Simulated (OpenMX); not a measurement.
# Ta (Im-3m) in OpenMX: reference runs

How does Ta come out in PBE? The cell is run as given and disturbed.

Everything below comes from runs of OpenMX 3.8.5. Logs are shortened: lines on timing, memory, paths and dates and some standing lists are left out, and cuts for length are marked.

## 1. Starting point

The structure is cubic, space group Im-3m (No. 229). The conventional cell has a = 3.303 Å, b = 3.303 Å, c = 3.303 Å, α = 90.00°, β = 90.00°, γ = 90.00°. Around Ta (site symmetry m-3m) lie 8 Ta at 2.86 Å.

## 2. Single point, PBE

Ta.dat reads:

```
System.CurrrentDirectory             ./
System.Name                          Ta
DATA.PATH                            ./DFT_DATA13
level.of.stdout                      1
level.of.fileout                     0
Species.Number                       1
<Definition.of.Atomic.Species
  Ta  Ta7.0-s3p2d2f1         Ta_PBE13
Definition.of.Atomic.Species>

Atoms.Number                         1
Atoms.SpeciesAndCoordinates.Unit     FRAC
<Atoms.SpeciesAndCoordinates
    1  Ta    0.0000000000    0.0000000000    0.0000000000   6.500  6.500
Atoms.SpeciesAndCoordinates>

Atoms.UnitVectors.Unit               Ang
<Atoms.UnitVectors
    -1.6512800000    1.6512800000    1.6512800000
     1.6512800000   -1.6512800000    1.6512800000
     1.6512800000    1.6512800000   -1.6512800000
Atoms.UnitVectors>

scf.XcType                           GGA-PBE
scf.SpinPolarization                 off
scf.ElectronicTemperature            580.226
scf.energycutoff                     400.0
scf.maxIter                          100
scf.EigenvalueSolver                 band
scf.Kgrid                            11 11 11
scf.Mixing.Type                      rmm-diisk
scf.Init.Mixing.Weight               0.05
scf.Min.Mixing.Weight                0.001
scf.Max.Mixing.Weight                0.3
scf.Mixing.History                   25
scf.Mixing.StartPulay                8
scf.criterion                        1.0e-8
scf.stress.tensor                    on
MD.Type                              nomd
```

Potentials or basis: OpenMX 2013 PBE set, Ta7.0-s3p2d2f1, grid cutoff 400 Ry.

Command:

```sh
> openmx Ta.dat -nt 1 > Ta.std
```

Ta.out:

```text
Required cutoff energy (Ryd) for 3D-grids = 400.0000
      Used cutoff energy (Ryd) for 3D-grids = 397.3257, 397.3257, 397.3257
  Num. of grids of a-, b-, and c-axes = 28, 28, 28

  Num.Grid1.    28
  Num.Grid2.    28
  Num.Grid3.    28

  Cell_Volume =    121.539840243511 (Bohr^3)
  GridVol     =      0.005536618087 (Bohr^3)
  Cell vectors (bohr) of the grid cell (gtv)
    gtv_a = -0.111445240372,  0.111445240372,  0.111445240372
    gtv_b =  0.111445240372, -0.111445240372,  0.111445240372
    gtv_c =  0.111445240372,  0.111445240372, -0.111445240372
    |gtv_a| =  0.193028818586
    |gtv_b| =  0.193028818586
    |gtv_c| =  0.193028818586

***********************************************************

***********************************************************
                  SCF history at MD= 1
***********************************************************

   SCF=   1  NormRD=  1.000000000000  Uele= -15.679265033140
   SCF=   2  NormRD=  0.394859321698  Uele= -15.696061971497
   SCF=   3  NormRD=  0.368820402244  Uele= -15.713387359197
   SCF=   4  NormRD=  0.246675894558  Uele= -15.793897423059
   SCF=   5  NormRD=  0.167043212878  Uele= -15.841321476871
   SCF=   6  NormRD=  0.114340243104  Uele= -15.869223040099
   SCF=   7  NormRD=  0.078931145773  Uele= -15.885646896766
   SCF=   8  NormRD=  0.054831222078  Uele= -15.895330349906
   SCF=   9  NormRD=  0.002123652584  Uele= -15.910333995258
   SCF=  10  NormRD=  0.000156211956  Uele= -15.909550801177
   SCF=  11  NormRD=  0.000003831590  Uele= -15.909553555335
   SCF=  12  NormRD=  0.000000463827  Uele= -15.909550680967
   SCF=  13  NormRD=  0.000000137590  Uele= -15.909550875062
   SCF=  14  NormRD=  0.000000031165  Uele= -15.909550949409
   SCF=  15  NormRD=  0.000000000267  Uele= -15.909550971158
   SCF=  16  NormRD=  0.000000000008  Uele= -15.909550970978

***********************************************************
        Total energy (Hartree) at MD = 1
***********************************************************

  Uele.        -15.909550970978

  Ukin.         17.951802937811
  UH0.        -959.362653118936
  UH1.           0.004746175824
  Una.         -26.270144726877
  Unl.           3.088491356420
  Uxc0.         -9.497691057746
  Uxc1.         -9.497691057746
  Ucore.       914.728871845809
  Uhub.          0.000000000000
  Ucs.           0.000000000000
  Uzs.           0.000000000000
  Uzo.           0.000000000000
  Uef.           0.000000000000
  UvdW           0.000000000000
  Utot.        -68.854267645439

  Note:
[... 19 lines left out ...]
  (see also PRB 72, 045121(2005) for the energy contributions)

  Chemical potential (Hartree)      -0.239528340844

***********************************************************
           Eigenvalues (Hartree) of SCF KS-eq.
***********************************************************

   Chemical Potential (Hatree) =  -0.23952834084419
   Number of States            =  13.00000000000005
   Eigenvalues
              Up-spin           Down-spin

   kloop=0
   k1=  -0.45454 k2=  -0.45455 k3=  -0.45454

    1   -2.68458602001242  -2.68458602001242
    2   -1.50419275133897  -1.50419275133897
    3   -1.50419265120753  -1.50419265120753
    4   -1.49962707630385  -1.49962707630385
    5   -0.36450812076889  -0.36450812076889
    6   -0.36450802385475  -0.36450802385475
    7   -0.10448558915732  -0.10448558915732
    8   -0.02107829106021  -0.02107829106021
    9   -0.02107613396149  -0.02107613396149
   10    0.11608288845566   0.11608288845566
   11    0.11608558289144   0.11608558289144
   12    0.12759565678387   0.12759565678387
   13    0.58442025898117   0.58442025898117
   14    0.61328652361911   0.61328652361911
   [... 12 higher levels ...]

   kloop=1
   k1=  -0.45454 k2=  -0.45455 k3=  -0.36363

    1   -2.68555195310257  -2.68555195310257
    2   -1.50652073555514  -1.50652073555514
    3   -1.50139281368299  -1.50139281368299
    4   -1.49301604312877  -1.49301604312877
    5   -0.34660075921426  -0.34660075921426
    6   -0.33783193778781  -0.33783193778781
    7   -0.18945281691653  -0.18945281691653
    8   -0.09510568749259  -0.09510568749259
    9   -0.01398312035796  -0.01398312035796
   10    0.11045020862368   0.11045020862368
   11    0.14140514790160   0.14140514790160
   12    0.20597104054035   0.20597104054035
   13    0.51471367009530   0.51471367009530
   14    0.54363920206884   0.54363920206884
   [... 12 higher levels ...]

   [... 663 further k-points ...]

   kloop=665
   k1=   0.00000 k2=  -0.00000 k3=   0.00000

    1   -2.69159388475579  -2.69159388475579
    2   -1.47497698972764  -1.47497698972764
    3   -1.47497696145717  -1.47497696145717
    4   -1.47492342895901  -1.47492342895901
    5   -0.52616524189229  -0.52616524189229
    6   -0.20942917044068  -0.20942917044068
    7   -0.20800253768798  -0.20800253768798
    8   -0.20800249514999  -0.20800249514999
    9   -0.08691871946097  -0.08691871946097
   10   -0.08691870927846  -0.08691870927846
   11    0.27212627287648   0.27212627287648
   12    0.27216059905253   0.27216059905253
   13    0.27216064328117   0.27216064328117
   14    0.84861593232457   0.84861593232457
   [... 12 higher levels ...]

***********************************************************
                   Mulliken populations
***********************************************************

  Total spin moment (muB)   0.000000000

                    Up spin      Down spin     Sum           Diff
      1   Ta      6.500000000  6.500000000  13.000000000   0.000000000

 Sum of MulP: up   =     6.50000 down          =     6.50000
              total=    13.00000 ideal(neutral)=    13.00000

  Decomposed Mulliken populations

    1   Ta          Up spin      Down spin     Sum           Diff
            multiple
  s           0    1.003504321  1.003504321   2.007008642   0.000000000
   sum over m      1.003504321  1.003504321   2.007008642   0.000000000
  s           1    0.380194135  0.380194135   0.760388269   0.000000000
   sum over m      0.380194135  0.380194135   0.760388269   0.000000000
  s           2   -0.009464055 -0.009464055  -0.018928110   0.000000000
   sum over m     -0.009464055 -0.009464055  -0.018928110   0.000000000
   sum over m+mul  1.374234401  1.374234401   2.748468802   0.000000000
  px          0    0.995820212  0.995820212   1.991640424   0.000000000
  py          0    0.995820212  0.995820212   1.991640423   0.000000000
  pz          0    0.995820212  0.995820212   1.991640424   0.000000000
   sum over m      2.987460636  2.987460636   5.974921272   0.000000000
  px          1    0.113970735  0.113970735   0.227941470   0.000000000
  py          1    0.113970715  0.113970715   0.227941429   0.000000000
  pz          1    0.113970703  0.113970703   0.227941407   0.000000000
   sum over m      0.341912153  0.341912153   0.683824306   0.000000000
   sum over m+mul  3.329372789  3.329372789   6.658745578   0.000000000
  d3z^2-r^2   0    0.317948157  0.317948157   0.635896315   0.000000000
  dx^2-y^2    0    0.317948128  0.317948128   0.635896255   0.000000000
  dxy         0    0.373201505  0.373201505   0.746403010   0.000000000
  dxz         0    0.373201439  0.373201439   0.746402879   0.000000000
  dyz         0    0.373201448  0.373201448   0.746402896   0.000000000
   sum over m      1.755500678  1.755500678   3.511001355   0.000000000
  d3z^2-r^2   1   -0.022981273 -0.022981273  -0.045962547   0.000000000
  dx^2-y^2    1   -0.022981376 -0.022981376  -0.045962751   0.000000000
  dxy         1   -0.016202721 -0.016202721  -0.032405443   0.000000000
  dxz         1   -0.016202739 -0.016202739  -0.032405477   0.000000000
  dyz         1   -0.016202742 -0.016202742  -0.032405485   0.000000000
   sum over m     -0.094570851 -0.094570851  -0.189141703   0.000000000
   sum over m+mul  1.660929826  1.660929826   3.321859653   0.000000000
  f5z^2-3r^2  0    0.011415879  0.011415879   0.022831758   0.000000000
  f5xz^2-xr^2 0    0.023728324  0.023728324   0.047456647   0.000000000
  f5yz^2-yr^2 0    0.023728335  0.023728335   0.047456670   0.000000000
  fzx^2-zy^2  0    0.031115794  0.031115794   0.062231588   0.000000000
  fxyz        0    0.007867977  0.007867977   0.015735953   0.000000000
  fx^3-3*xy^2 0    0.018803336  0.018803336   0.037606673   0.000000000
  f3yx^2-y^3  0    0.018803339  0.018803339   0.037606679   0.000000000
   sum over m      0.135462984  0.135462984   0.270925968   0.000000000
   sum over m+mul  0.135462984  0.135462984   0.270925968   0.000000000

***********************************************************
       xyz-coordinates (Ang) and forces (Hartree/Bohr)
***********************************************************

<coordinates.forces
  1
    1    Ta     0.00000   0.00000   0.00000  -0.000000000000  0.000000000000 -0.000000000000
coordinates.forces>

***********************************************************
       Fractional coordinates of the final structure
***********************************************************

     1     Ta     0.00000000000000   0.00000000000000   0.00000000000000
```

Run time: 3.5 min. Hardware: 1 thread of Intel Xeon Platinum 8488C (Sapphire Rapids), shared host; peak memory 0.55 GiB.

What came out:

```yaml
Free_energy: -1873.6297 eV
Pressure: 2.3 GPa
Band_gap_on_the_k_mesh: none (metal or under the smearing width)
```

Caveat: the basis of atomic orbitals isn't converged, which shifts pressures, moduli and gaps.

## 3. Single point, PBE (cell strained at random at fixed volume)

Edit Ta.dat of step 2 so:

```diff
@@ -13,3 +13,3 @@
 <Atoms.SpeciesAndCoordinates
-    1  Ta    0.0000000000    0.0000000000    0.0000000000   6.500  6.500
+    1  Ta    0.0019110000   -0.0235750000   -0.0041030000   6.500  6.500
 Atoms.SpeciesAndCoordinates>
@@ -18,5 +18,5 @@
 <Atoms.UnitVectors
-    -1.6512800000    1.6512800000    1.6512800000
-     1.6512800000   -1.6512800000    1.6512800000
-     1.6512800000    1.6512800000   -1.6512800000
+    -1.6207340000    1.6546480000    1.6292400000
+     1.6978010000   -1.6261700000    1.6778290000
+     1.6224360000    1.6278720000   -1.6007620000
 Atoms.UnitVectors>
```

Potentials or basis: OpenMX 2013 PBE set, Ta7.0-s3p2d2f1, grid cutoff 400 Ry.

Command:

```sh
> openmx Ta.dat -nt 1 > Ta.std
```

Ta.out:

```text
Required cutoff energy (Ryd) for 3D-grids = 400.0000
      Used cutoff energy (Ryd) for 3D-grids = 392.7331, 376.9846, 397.8432
  Num. of grids of a-, b-, and c-axes = 28, 28, 28

  Num.Grid1.    28
  Num.Grid2.    28
  Num.Grid3.    28

  Cell_Volume =    121.539869770242 (Bohr^3)
  GridVol     =      0.005536619432 (Bohr^3)
  Cell vectors (bohr) of the grid cell (gtv)
    gtv_a = -0.109383684299,  0.111672547413,  0.109957756058
    gtv_b =  0.114584952612, -0.109750561102,  0.113237038060
    gtv_c =  0.109498552643,  0.109865429446, -0.108035769747
    |gtv_a| =  0.191118435411
    |gtv_b| =  0.194929535515
    |gtv_c| =  0.189029291813

***********************************************************

***********************************************************
                  SCF history at MD= 1
***********************************************************

   SCF=   1  NormRD=  1.000000000000  Uele= -15.682077624215
   SCF=   2  NormRD=  0.396564323744  Uele= -15.698690534621
   SCF=   3  NormRD=  0.370458949482  Uele= -15.715779055272
   SCF=   4  NormRD=  0.248291198239  Uele= -15.795069496172
   SCF=   5  NormRD=  0.168491814333  Uele= -15.841917224075
   SCF=   6  NormRD=  0.115537912101  Uele= -15.869590375952
   SCF=   7  NormRD=  0.079874098362  Uele= -15.885952676130
   SCF=   8  NormRD=  0.055553566729  Uele= -15.895645366091
   SCF=   9  NormRD=  0.002163840022  Uele= -15.910844175073
   SCF=  10  NormRD=  0.000159188967  Uele= -15.910063774430
   SCF=  11  NormRD=  0.000020051159  Uele= -15.910060487496
   SCF=  12  NormRD=  0.000001030018  Uele= -15.910059997137
   SCF=  13  NormRD=  0.000000182581  Uele= -15.910059562423
   SCF=  14  NormRD=  0.000000010775  Uele= -15.910059521588
   SCF=  15  NormRD=  0.000000002585  Uele= -15.910059523203

***********************************************************
        Total energy (Hartree) at MD = 1
***********************************************************

  Uele.        -15.910059523203

  Ukin.         17.955266075051
  UH0.        -911.418691078195
  UH1.           0.004757172304
  Una.         -26.275648954302
  Unl.           3.088608158679
  Uxc0.         -9.498046031706
  Uxc1.         -9.498046031706
  Ucore.       866.788225542337
  Uhub.          0.000000000000
  Ucs.           0.000000000000
  Uzs.           0.000000000000
  Uzo.           0.000000000000
  Uef.           0.000000000000
  UvdW           0.000000000000
  Utot.        -68.853575147538

  Note:
[... 19 lines left out ...]
  (see also PRB 72, 045121(2005) for the energy contributions)

  Chemical potential (Hartree)      -0.239150867594

***********************************************************
           Eigenvalues (Hartree) of SCF KS-eq.
***********************************************************

   Chemical Potential (Hatree) =  -0.23915086759373
   Number of States            =  13.00000000000001
   Eigenvalues
              Up-spin           Down-spin

   kloop=0
   k1=  -0.45454 k2=  -0.45455 k3=  -0.45454

    1   -2.68440325660344  -2.68440325660344
    2   -1.50726714658795  -1.50726714658795
    3   -1.50376711273187  -1.50376711273187
    4   -1.49795117908118  -1.49795117908118
    5   -0.36556550868691  -0.36556550868691
    6   -0.36446299609623  -0.36446299609623
    7   -0.11462677672516  -0.11462677672516
    8   -0.02045096040315  -0.02045096040315
    9   -0.00919295305700  -0.00919295305700
   10    0.11421755430948   0.11421755430948
   11    0.12542886460701   0.12542886460701
   12    0.13073638157568   0.13073638157568
   13    0.56887089402138   0.56887089402138
   14    0.60819424999318   0.60819424999318
   [... 12 higher levels ...]

   kloop=1
   k1=  -0.45454 k2=  -0.45455 k3=  -0.36363

    1   -2.68532656774652  -2.68532656774652
    2   -1.50683096290348  -1.50683096290348
    3   -1.50269233493832  -1.50269233493832
    4   -1.49270946742614  -1.49270946742614
    5   -0.34616100641263  -0.34616100641263
    6   -0.33943671761575  -0.33943671761575
    7   -0.19446781997370  -0.19446781997370
    8   -0.08765883443548  -0.08765883443548
    9   -0.01218170483992  -0.01218170483992
   10    0.10845171323736   0.10845171323736
   11    0.14387978257103   0.14387978257103
   12    0.21600379948828   0.21600379948828
   13    0.51325429211361   0.51325429211361
   14    0.54222466280821   0.54222466280821
   [... 12 higher levels ...]

   [... 663 further k-points ...]

   kloop=665
   k1=   0.00000 k2=  -0.00000 k3=   0.00000

    1   -2.69161746715933  -2.69161746715933
    2   -1.47743579512282  -1.47743579512282
    3   -1.47481873007352  -1.47481873007352
    4   -1.47238217359757  -1.47238217359757
    5   -0.52608531959235  -0.52608531959235
    6   -0.22227152166545  -0.22227152166545
    7   -0.21310102224457  -0.21310102224457
    8   -0.19272648194200  -0.19272648194200
    9   -0.08707150754917  -0.08707150754917
   10   -0.08285193199837  -0.08285193199837
   11    0.25573340238242   0.25573340238242
   12    0.27564053947348   0.27564053947348
   13    0.28600126742887   0.28600126742887
   14    0.81924981160031   0.81924981160031
   [... 12 higher levels ...]

***********************************************************
                   Mulliken populations
***********************************************************

  Total spin moment (muB)   0.000000000

                    Up spin      Down spin     Sum           Diff
      1   Ta      6.500000000  6.500000000  13.000000000   0.000000000

 Sum of MulP: up   =     6.50000 down          =     6.50000
              total=    13.00000 ideal(neutral)=    13.00000

  Decomposed Mulliken populations

    1   Ta          Up spin      Down spin     Sum           Diff
            multiple
  s           0    1.003419392  1.003419392   2.006838783   0.000000000
   sum over m      1.003419392  1.003419392   2.006838783   0.000000000
  s           1    0.379810155  0.379810155   0.759620310   0.000000000
   sum over m      0.379810155  0.379810155   0.759620310   0.000000000
  s           2   -0.009355006 -0.009355006  -0.018710012   0.000000000
   sum over m     -0.009355006 -0.009355006  -0.018710012   0.000000000
   sum over m+mul  1.373874541  1.373874541   2.747749081   0.000000000
  px          0    0.995757622  0.995757622   1.991515244   0.000000000
  py          0    0.995773894  0.995773894   1.991547788   0.000000000
  pz          0    0.995850524  0.995850524   1.991701047   0.000000000
   sum over m      2.987382040  2.987382040   5.974764080   0.000000000
  px          1    0.113565614  0.113565614   0.227131229   0.000000000
  py          1    0.113746837  0.113746837   0.227493674   0.000000000
  pz          1    0.113911597  0.113911597   0.227823194   0.000000000
   sum over m      0.341224049  0.341224049   0.682448098   0.000000000
   sum over m+mul  3.328606089  3.328606089   6.657212177   0.000000000
  d3z^2-r^2   0    0.318038588  0.318038588   0.636077176   0.000000000
  dx^2-y^2    0    0.318215331  0.318215331   0.636430662   0.000000000
  dxy         0    0.373982328  0.373982328   0.747964657   0.000000000
  dxz         0    0.374056015  0.374056015   0.748112030   0.000000000
  dyz         0    0.372406807  0.372406807   0.744813613   0.000000000
   sum over m      1.756699069  1.756699069   3.513398139   0.000000000
  d3z^2-r^2   1   -0.022919363 -0.022919363  -0.045838726   0.000000000
  dx^2-y^2    1   -0.023023266 -0.023023266  -0.046046533   0.000000000
  dxy         1   -0.016095230 -0.016095230  -0.032190459   0.000000000
  dxz         1   -0.016000427 -0.016000427  -0.032000855   0.000000000
  dyz         1   -0.016183563 -0.016183563  -0.032367125   0.000000000
   sum over m     -0.094221849 -0.094221849  -0.188443698   0.000000000
   sum over m+mul  1.662477220  1.662477220   3.324954440   0.000000000
  f5z^2-3r^2  0    0.011492062  0.011492062   0.022984123   0.000000000
  f5xz^2-xr^2 0    0.023742308  0.023742308   0.047484615   0.000000000
  f5yz^2-yr^2 0    0.023387585  0.023387585   0.046775170   0.000000000
  fzx^2-zy^2  0    0.031008595  0.031008595   0.062017189   0.000000000
  fxyz        0    0.007910798  0.007910798   0.015821596   0.000000000
  fx^3-3*xy^2 0    0.019154688  0.019154688   0.038309377   0.000000000
  f3yx^2-y^3  0    0.018346115  0.018346115   0.036692230   0.000000000
   sum over m      0.135042150  0.135042150   0.270084301   0.000000000
   sum over m+mul  0.135042150  0.135042150   0.270084301   0.000000000

***********************************************************
       xyz-coordinates (Ang) and forces (Hartree/Bohr)
***********************************************************

<coordinates.forces
  1
    1    Ta     3.27046   0.03652   0.04719  -0.000009338759 -0.000026319079  0.000068926132
coordinates.forces>

***********************************************************
       Fractional coordinates of the final structure
***********************************************************

     1     Ta     0.00191100000000   0.97642500000000   0.99589700000000
```

Wall time 84 s (1 thread of Intel Xeon Platinum 8488C (Sapphire Rapids), shared host); peak memory 0.54 GiB.

Results:

| Quantity | Value |
| --- | --- |
| Free energy | -1873.6118 eV |
| Pressure | 2.6 GPa |
| Band gap on the k mesh | none (metal or under the smearing width) |

Caveat: the basis of atomic orbitals isn't converged, which shifts pressures, moduli and gaps.
